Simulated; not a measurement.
Predict the output of the script below (unnamed code's Python interface).

Script `nb2alc.py`:
```python
'''Two stages for Nb2AlC: converge the density, then read it back for bands.'''

import argparse
import logging
import sys
import warnings

import dft as az
from ase import Atoms

logging.basicConfig(stream=sys.stdout, format='%(levelname)s:%(name)s:%(message)s')
logger = logging.getLogger('calc')
logger.setLevel(logging.INFO)

warnings.simplefilter('ignore', az.DeckWarning)

atoms = Atoms(
    ['Al', 'Al', 'Nb', 'Nb', 'Nb', 'Nb', 'C', 'C'],
    scaled_positions=[
        (1 / 3, 2 / 3, 0.75),
        (2 / 3, 1 / 3, 0.25),
        (1 / 3, 2 / 3, 0.0897486),
        (2 / 3, 1 / 3, 0.5897486),
        (2 / 3, 1 / 3, 0.9102514),
        (1 / 3, 2 / 3, 0.4102514),
        (0.0, 0.0, 0.0),
        (0.0, 0.0, 0.5),
    ],
    cell=[
        (3.12256952, 0.0, 0.0),
        (-1.56128476, 2.70422453, 0.0),
        (0.0, 0.0, 13.93806553),
    ],
    pbc=True,
)
system = az.Crystal.from_ase(atoms)

parser = argparse.ArgumentParser()
parser.add_argument('stage', choices=['scf', 'bands'])
stage = parser.parse_args().stage
calculation = (
    system.calculation()
    .kpoints(9, 9, 2, center='gamma')
    .scf(tolerance=1e-07)
    .occupations(az.OccupationsMethod.FERMI_DIRAC, width=150 * az.meV)
    .functional(az.Functional.PBE)
)
if stage == 'scf':
    summary = calculation.checkpoint(write='state').run(threads=1, pin='off').report
    logger.info(f'F = {summary["free_energy_ev"]:.5f} eV after {summary["n_iterations"]} iterations, saved')
else:
    points = {'G': (0.0, 0.0, 0.0), 'M': (0.5, 0.0, 0.0), 'K': (0.33333, 0.33333, 0.0), 'A': (0.0, 0.0, 0.5), 'L': (0.5, 0.0, 0.5)}
    out = calculation.checkpoint(read='state', post_process_only=True).band_structure(list(points.values()), intervals=1).run(threads=1, pin='off')
    bands = out.band_structure()
    for label, levels in zip(points, bands.channels[0].eigenvalues_ev - bands.fermi_energy_ev):
        print(f'{label:3s}', ' '.join(f'{e:7.3f}' for e in levels if abs(e) < 6))
```

`python nb2alc.py scf` gives:
```text
INFO:calc:F = -19790.47614 eV after 6 iterations, saved
```

Output of `python nb2alc.py bands`:
```text
G    -5.673  -3.739  -3.739  -3.732  -3.732  -2.657  -1.786  -1.498  -0.887  -0.321  -0.321  -0.291  -0.291   1.004   1.004   1.115   1.115   1.937   1.937   2.055   2.055
M    -5.899  -4.776  -4.414  -4.107  -3.773  -3.747  -3.610  -3.418  -3.106  -2.889  -2.575  -1.429  -1.316   1.066   1.396   1.623   1.713   1.866   2.161   2.749   2.965   3.655   3.686
K    -5.173  -5.173  -5.007  -5.007  -3.881  -3.847  -3.286  -3.286  -2.861  -2.447  -1.918  -1.918  -1.678  -1.678  -1.394  -0.419   1.158   1.158   1.736   1.736   2.070   2.512   2.512   3.414
A    -3.735  -3.735  -3.735  -3.735  -2.323  -2.323  -1.082  -1.082  -0.307  -0.307  -0.307  -0.307   1.057   1.057   1.057   1.057   1.999   1.999   1.999   1.999
L    -4.643  -4.643  -3.820  -3.820  -3.760  -3.760  -3.196  -3.196  -2.801  -2.801  -1.372  -1.372   1.477   1.477   1.593   1.593   1.799   1.799   2.892   2.892   3.666   3.666
```

What to keep in mind:
- Absolute energies stand on the zero of these potentials, so only differences at equal settings mean something. A total without «per atom» is that of the cell as typed.
- The computed bands are complete only to about 2.0 eV above the Fermi level.
- For a metal this k-point mesh is coarse: on a finer one energies can move by several to tens of meV an atom and pressures by half a GPa or more, differences at one mesh by less.
- A Fermi-Dirac width this large means warm electrons, whose thermal share enters the free energy.
- The structure comes from a database of computed cells and needn't be a stable or known phase.
- Gaps and levels are Kohn-Sham values on a finite set of k-points, without spin-orbit coupling.
- Timing: 9.6 s on 1 thread of Arm Neoverse V2, on a shared host, peak memory 0.47 GiB.

(Lines on the test bed's own set-up are left out of the output.)
